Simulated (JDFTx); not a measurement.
# TiRu (Pm-3m) in JDFTx: equation of state

How stiff is TiRu in PBEsol, and what volume does it want? The cell is scaled to several volumes.

Program: JDFTx 1.7.0 (patched build). These are calculated values, not measurements. Logs are shortened: lines on timing, memory, paths and dates and some standing lists are left out, and cuts for length are marked. The log counts tension as positive stress, the text compression.

## Step 1: The crystal as given

The structure is cubic, space group Pm-3m (No. 221). Conventional cell: a = 3.067 Å, b = 3.067 Å, c = 3.067 Å, α = 90.00°, β = 90.00°, γ = 90.00°. Ru (site symmetry m-3m) has 8 Ti at 2.66 Å as nearest neighbours. Ti (site symmetry m-3m) is surrounded by 8 Ru at 2.66 Å.

## Step 2: Equation of state, PBEsol, 13.56 Å³/atom (volume scaled by 0.94)

File TiRu.in:

```
lattice \
    5.6774753967     0.0000000000     0.0000000000 \
    0.0000000000     5.6774753967     0.0000000000 \
    0.0000000000     0.0000000000     5.6774753967
coords-type Lattice
ion Ru     0.0000000000     0.0000000000     0.0000000000 1
ion Ti     0.5000000000     0.5000000000     0.5000000000 1

ion-species pseudo/Ru.upf
ion-species pseudo/Ti.upf
elec-cutoff 42 336
elec-ex-corr gga-PBEsol
kpoint-folding 9 9 9
elec-smearing Fermi 0.0018374661
elec-n-bands 21
electronic-SCF nIterations 100 energyDiffThreshold 1e-09
electronic-minimize nIterations 30 energyDiffThreshold 1e-7
forces-output-coords Cartesian

dump-name run.$VAR
dump End Ecomponents EigStats BandEigs Kpoints Forces Stress ElecDensity Dtot KEdensity
```

Potentials or basis: PseudoDojo-SR-PBEsol-0.4.1-standard with smoothed tails.

Run with:

```sh
$ jdftx -c 1 -i TiRu.in -o TiRu.out
```

Log:

```text
*************** JDFTx 1.7.0 (patched build) ***************

Input parsed successfully to the following command list (including defaults):
[... the input with its defaults ...]

---------- Setting up symmetries ----------

Found 48 point-group symmetries of the bravais lattice
Found 48 space-group symmetries with basis
Applied RMS atom displacement 0 bohrs to make symmetries exact.

---------- Initializing the Grid ----------
R =
[      5.67748            0            0  ]
[            0      5.67748            0  ]
[            0            0      5.67748  ]
unit cell volume = 183.006
G =
[    1.10669          0          0  ]
[          0    1.10669          0  ]
[          0          0    1.10669  ]
Minimum fftbox size, Smin = [  48  48  48  ]
Chosen fftbox size, S = [  48  48  48  ]

---------- Initializing tighter grid for wavefunction operations ----------
R =
[      5.67748            0            0  ]
[            0      5.67748            0  ]
[            0            0      5.67748  ]
unit cell volume = 183.006
G =
[    1.10669          0          0  ]
[          0    1.10669          0  ]
[          0          0    1.10669  ]
Minimum fftbox size, Smin = [  36  36  36  ]
Chosen fftbox size, S = [  36  36  36  ]

---------- Exchange Correlation functional ----------
Initalized PBEsol GGA exchange.
Initalized PBEsol GGA correlation.

---------- Setting up pseudopotentials ----------
Width of ionic core gaussian charges (only for fluid interactions / plotting) set to 0

Reading pseudopotential file 'pseudo/Ru.upf':
  'Ru' pseudopotential, 'PBESOL' functional
  Generated using ONCVPSP code by D. R. Hamann
  16 valence electrons, 4 orbitals, 6 projectors, 1001 radial grid points, with lMax = 2
    4S    l: 0   occupation:  2.0   eigenvalue: -2.804534
    4P    l: 1   occupation:  6.0   eigenvalue: -1.704433
    4D    l: 2   occupation:  7.0   eigenvalue: -0.191717
    5S    l: 0   occupation:  1.0   eigenvalue: -0.156874
  Core radius for overlap checks: 1.34 bohrs.

Reading pseudopotential file 'pseudo/Ti.upf':
  'Ti' pseudopotential, 'PBESOL' functional
  Generated using ONCVPSP code by D. R. Hamann
  12 valence electrons, 4 orbitals, 6 projectors, 1001 radial grid points, with lMax = 2
    3S    l: 0   occupation:  2.0   eigenvalue: -2.295026
    3P    l: 1   occupation:  6.0   eigenvalue: -1.424955
    3D    l: 2   occupation:  2.0   eigenvalue: -0.157121
    4S    l: 0   occupation:  2.0   eigenvalue: -0.164537
  Core radius for overlap checks: 1.61 bohrs.

Initialized 2 species with 2 total atoms.

Folded 1 k-points by 9x9x9 to 729 k-points.

---------- Setting up k-points, bands, fillings ----------
Reduced to 35 k-points under symmetry.
Computing the number of bands and number of electrons
Calculating initial fillings.
nElectrons:  28.000000   nBands: 21   nStates: 35

----- Setting up reduced wavefunction bases (one per k-point) -----
average nbasis = 2379.881 , ideal nbasis = 2379.215

---------- Setting up ewald sum ----------
Optimum gaussian width for ewald sums = 2.017872 bohr.
Real space sum over 1331 unit cells with max indices [  5  5  5  ]
Reciprocal space sum over 2197 terms with max indices [  6  6  6  ]

---------- Allocating electronic variables ----------
Initializing wave functions:  linear combination of atomic orbitals
Note: number of bands (21) exceeds available atomic orbitals (20)
Ru pseudo-atom occupations:   s ( 2 0 )  p ( 6 )  d ( 8 )
Ti pseudo-atom occupations:   s ( 2 2 )  p ( 6 )  d ( 2 )
	FillingsUpdate:  mu: +1.208955116  nElectrons: 28.000000
LCAOMinimize: Iter:   0  F: -148.1939951812215952  |grad|_K:  7.758e-02  alpha:  1.000e+00
	FillingsUpdate:  mu: +0.810716578  nElectrons: 28.000000
LCAOMinimize: Iter:   1  F: -150.7835359117091230  |grad|_K:  1.695e-02  alpha:  4.866e-01  linmin:  1.161e-01  cgtest: -4.530e+00
LCAOMinimize: 	Bad step direction: g.d > 0.
[... 36 lines of inner loops ...]
LCAOMinimize: Iter:  14  F: -153.5277920204280804  |grad|_K:  9.465e-08  alpha:  9.549e-01  linmin: -1.991e-04  cgtest: -5.311e-03
	FillingsUpdate:  mu: +0.817439202  nElectrons: 28.000000
LCAOMinimize: Iter:  15  F: -153.5277920204346174  |grad|_K:  2.556e-08  alpha:  1.192e-01  linmin: -3.015e-03  cgtest:  4.958e-03
LCAOMinimize: Converged (|Delta F|<1.000000e-06 for 2 iters).

-------- Electronic minimization -----------
Will mix electronic density at each iteration.
	FillingsUpdate:  mu: +0.817439202  nElectrons: 28.000000
	FillingsUpdate:  mu: +0.786639684  nElectrons: 28.000000
SCF: Cycle:  0   F: -153.582926783512619   dF: -5.513e-02   |Residual|: 1.948e-01   |deigs|: 7.409e-02
	FillingsUpdate:  mu: +0.769135435  nElectrons: 28.000000
SCF: Cycle:  1   F: -153.583427186185162   dF: -5.004e-04   |Residual|: 1.201e-01   |deigs|: 3.935e-02
	FillingsUpdate:  mu: +0.762539425  nElectrons: 28.000000
SCF: Cycle:  2   F: -153.584276073768109   dF: -8.489e-04   |Residual|: 1.156e-01   |deigs|: 2.348e-02
	FillingsUpdate:  mu: +0.759492466  nElectrons: 28.000000
SCF: Cycle:  3   F: -153.625599300125856   dF: -4.132e-02   |Residual|: 1.566e-02   |deigs|: 1.140e-02
	FillingsUpdate:  mu: +0.759083151  nElectrons: 28.000000
SCF: Cycle:  4   F: -153.625177719949136   dF: +4.216e-04   |Residual|: 1.479e-02   |deigs|: 2.434e-03
	FillingsUpdate:  mu: +0.759087391  nElectrons: 28.000000
SCF: Cycle:  5   F: -153.625887530986375   dF: -7.098e-04   |Residual|: 9.364e-04   |deigs|: 1.342e-03
	FillingsUpdate:  mu: +0.759130787  nElectrons: 28.000000
SCF: Cycle:  6   F: -153.625889464168210   dF: -1.933e-06   |Residual|: 4.717e-04   |deigs|: 1.283e-04
	FillingsUpdate:  mu: +0.759118069  nElectrons: 28.000000
SCF: Cycle:  7   F: -153.625889879568319   dF: -4.154e-07   |Residual|: 2.567e-04   |deigs|: 7.359e-05
	FillingsUpdate:  mu: +0.759133574  nElectrons: 28.000000
SCF: Cycle:  8   F: -153.625890085353120   dF: -2.058e-07   |Residual|: 7.857e-05   |deigs|: 2.722e-05
	FillingsUpdate:  mu: +0.759128722  nElectrons: 28.000000
SCF: Cycle:  9   F: -153.625890112460922   dF: -2.711e-08   |Residual|: 2.007e-05   |deigs|: 7.832e-06
	FillingsUpdate:  mu: +0.759130219  nElectrons: 28.000000
SCF: Cycle: 10   F: -153.625890117226049   dF: -4.765e-09   |Residual|: 1.223e-05   |deigs|: 2.477e-06
	FillingsUpdate:  mu: +0.759131013  nElectrons: 28.000000
SCF: Cycle: 11   F: -153.625890118595464   dF: -1.369e-09   |Residual|: 2.240e-06   |deigs|: 1.656e-06
	FillingsUpdate:  mu: +0.759130773  nElectrons: 28.000000
SCF: Cycle: 12   F: -153.625890118913247   dF: -3.178e-10   |Residual|: 1.643e-06   |deigs|: 6.881e-07
	FillingsUpdate:  mu: +0.759131089  nElectrons: 28.000000
SCF: Cycle: 13   F: -153.625890119013661   dF: -1.004e-10   |Residual|: 8.141e-07   |deigs|: 9.904e-07
SCF: Converged (|Delta E|<1.000000e-09 for 2 iters).

Setting wave functions to eigenvectors of Hamiltonian

# Stress tensor in Cartesian coordinates [Eh/a0^3]:
[  -0.00037296            0            0  ]
[            0  -0.00037296            0  ]
[            0            0  -0.00037296  ]

# Ionic positions in lattice coordinates:
ion Ru   0.000000000000000   0.000000000000000   0.000000000000000 1
ion Ti   0.500000000000000   0.500000000000000   0.500000000000000 1

# Forces in Cartesian coordinates:
force Ru   0.000000000000000   0.000000000000000   0.000000000000000 1
force Ti   0.000000000000000   0.000000000000000   0.000000000000000 1

# Energy components:
   Eewald =     -127.0690142595488794
       EH =       25.1506216524364135
     Eloc =      -97.0440016520312980
      Enl =        8.2051171340033449
      Exc =      -25.7074725252792504
 Exc_core =        6.7535475641389260
       KE =       56.0854435448536819
-------------------------------------
     Etot =     -153.6257585414270750
       TS =        0.0001315775865880
-------------------------------------
        F =     -153.6258901190136612

IonicMinimize: Iter:   0  F: -153.625890119013661  |grad|_K:  0.000e+00
IonicMinimize: Converged (|grad|_K<1.000000e-04).

#--- Lowdin population analysis ---
# oxidation-state Ru -0.166
# oxidation-state Ti +0.362

Dumping 'run.eigStats' ...
	eMin: -1.909583 at state 0 ( [ +0.000000 +0.000000 +0.000000 ] spin 0 )
	HOMO: +0.756606 at state 14 ( [ +0.000000 +0.444444 +0.444444 ] spin 0 )
	mu  : +0.759131
	LUMO: +0.762201 at state 18 ( [ +0.111111 +0.111111 +0.444444 ] spin 0 )
	eMax: +1.382052 at state 4 ( [ +0.000000 +0.000000 +0.444444 ] spin 0 )
	HOMO-LUMO gap: +0.005595
	Optical gap  : +0.021214 at state 24 ( [ +0.111111 +0.444444 +0.444444 ] spin 0 )
Done!
[note: the HOMO, LUMO and gaps printed at the end count levels as full or empty at half filling, so they show a gap where a level is partly filled]
```

Run time: 77 s. Hardware: 1 thread of Arm Neoverse V2, shared host; peak memory 0.12 GiB.

Results:

| Item | Value |
| --- | --- |
| Free energy | -4180.3734 eV |
| Pressure | 11.0 GPa |
| Band gap on the k mesh | none (metal or under the smearing width) |

## Step 3: Equation of state, PBEsol, 13.85 Å³/atom (volume scaled by 0.96)

TiRu.in: that of step 2 with these lines changed.

```diff
@@ -1,5 +1,5 @@
 lattice \
-    5.6774753967     0.0000000000     0.0000000000 \
-    0.0000000000     5.6774753967     0.0000000000 \
-    0.0000000000     0.0000000000     5.6774753967
+    5.7174589352     0.0000000000     0.0000000000 \
+    0.0000000000     5.7174589352     0.0000000000 \
+    0.0000000000     0.0000000000     5.7174589352
 coords-type Lattice
```

Potentials or basis: PseudoDojo-SR-PBEsol-0.4.1-standard with smoothed tails.

Run with:

```sh
$ jdftx -c 1 -i TiRu.in -o TiRu.out
```

Run time: 74 s. Hardware: 1 thread of Arm Neoverse V2, shared host; peak memory 0.12 GiB.

It converged, with:

| Item | Value |
| --- | --- |
| Free energy | -4180.4027 eV |
| Pressure | 5.3 GPa |
| Band gap on the k mesh | none (metal or under the smearing width) |

## Step 4: Equation of state, PBEsol, 14.14 Å³/atom (volume scaled by 0.98)

TiRu.in: that of step 3 with these lines changed.

```diff
@@ -1,5 +1,5 @@
 lattice \
-    5.7174589352     0.0000000000     0.0000000000 \
-    0.0000000000     5.7174589352     0.0000000000 \
-    0.0000000000     0.0000000000     5.7174589352
+    5.7568909326     0.0000000000     0.0000000000 \
+    0.0000000000     5.7568909326     0.0000000000 \
+    0.0000000000     0.0000000000     5.7568909326
 coords-type Lattice
```

Run with:

```sh
$ jdftx -c 1 -i TiRu.in -o TiRu.out
```

Wall time 76 s (1 thread of Arm Neoverse V2, shared host); peak memory 0.12 GiB.

The run converged. Its results:

| Property | Result |
| --- | --- |
| Free energy | -4180.4125 eV |
| Pressure | 0.2 GPa |
| Band gap on the k mesh | none (metal or under the smearing width) |

## Step 5: Equation of state, PBEsol, 14.42 Å³/atom

TiRu.in: that of step 4 with these lines changed.

```diff
@@ -1,5 +1,5 @@
 lattice \
-    5.7568909326     0.0000000000     0.0000000000 \
-    0.0000000000     5.7568909326     0.0000000000 \
-    0.0000000000     0.0000000000     5.7568909326
+    5.7957900242     0.0000000000     0.0000000000 \
+    0.0000000000     5.7957900242     0.0000000000 \
+    0.0000000000     0.0000000000     5.7957900242
 coords-type Lattice
```

Run with:

```sh
$ jdftx -c 1 -i TiRu.in -o TiRu.out
```

It took 86 s on 1 thread of Arm Neoverse V2, shared host; peak memory 0.12 GiB.

It converged, with:

```yaml
Free_energy: -4180.4050 eV
Pressure: -4.4 GPa
Band_gap_on_the_k_mesh: none (metal or under the smearing width)
```

## Step 6: Equation of state, PBEsol, 14.71 Å³/atom (volume scaled by 1.02)

TiRu.in: that of step 5 with these lines changed.

```diff
@@ -1,5 +1,5 @@
 lattice \
-    5.7957900242     0.0000000000     0.0000000000 \
-    0.0000000000     5.7957900242     0.0000000000 \
-    0.0000000000     0.0000000000     5.7957900242
+    5.8341738582     0.0000000000     0.0000000000 \
+    0.0000000000     5.8341738582     0.0000000000 \
+    0.0000000000     0.0000000000     5.8341738582
 coords-type Lattice
```

Potentials or basis: PseudoDojo-SR-PBEsol-0.4.1-standard with smoothed tails.

Run with:

```sh
$ jdftx -c 1 -i TiRu.in -o TiRu.out
```

It took 79 s on 1 thread of Arm Neoverse V2, shared host; peak memory 0.13 GiB.

Results (log left out):

| Item | Value |
| --- | --- |
| Free energy | -4180.3817 eV |
| Pressure | -8.5 GPa |
| Band gap on the k mesh | none (metal or under the smearing width) |

## Step 7: Equation of state, PBEsol, 15.00 Å³/atom (volume scaled by 1.04)

TiRu.in: that of step 6 with these lines changed.

```diff
@@ -1,5 +1,5 @@
 lattice \
-    5.8341738582     0.0000000000     0.0000000000 \
-    0.0000000000     5.8341738582     0.0000000000 \
-    0.0000000000     0.0000000000     5.8341738582
+    5.8720591656     0.0000000000     0.0000000000 \
+    0.0000000000     5.8720591656     0.0000000000 \
+    0.0000000000     0.0000000000     5.8720591656
 coords-type Lattice
```

Run with:

```sh
$ jdftx -c 1 -i TiRu.in -o TiRu.out
```

It took 84 s on 1 thread of Arm Neoverse V2, shared host; peak memory 0.13 GiB.

Results (log left out):

```yaml
Free_energy: -4180.3445 eV
Pressure: -12.2 GPa
Band_gap_on_the_k_mesh: none (metal or under the smearing width)
```

## Step 8: Equation of state, PBEsol, 15.29 Å³/atom (volume scaled by 1.06)

TiRu.in: that of step 7 with these lines changed.

```diff
@@ -1,5 +1,5 @@
 lattice \
-    5.8720591656     0.0000000000     0.0000000000 \
-    0.0000000000     5.8720591656     0.0000000000 \
-    0.0000000000     0.0000000000     5.8720591656
+    5.9094618248     0.0000000000     0.0000000000 \
+    0.0000000000     5.9094618248     0.0000000000 \
+    0.0000000000     0.0000000000     5.9094618248
 coords-type Lattice
```

Run with:

```sh
$ jdftx -c 1 -i TiRu.in -o TiRu.out
```

Wall time 84 s (1 thread of Arm Neoverse V2, shared host); peak memory 0.14 GiB.

It converged, with:

```yaml
Free_energy: -4180.2947 eV
Pressure: -15.5 GPa
Band_gap_on_the_k_mesh: none (metal or under the smearing width)
```

## Step 9: Equation of state, PBEsol

Potentials or basis: PseudoDojo-SR-PBEsol-0.4.1-standard with smoothed tails.

This step only gathers the single runs of the series.

Results:

```yaml
Equilibrium_volume: 14.15 Å³/atom
Bulk_modulus: 236 GPa
Pressure_derivative_of_the_bulk_modulus: 4.3
```

Energy against volume, from the lowest point:
| volume (Å³/atom) | energy (meV/atom) |
| --- | --- |
| 13.559 | 19.55 |
| 13.848 | 4.92 |
| 14.136 | 0.00 |
| 14.425 | 3.79 |
| 14.713 | 15.40 |
| 15.002 | 34.03 |
| 15.290 | 58.93 |
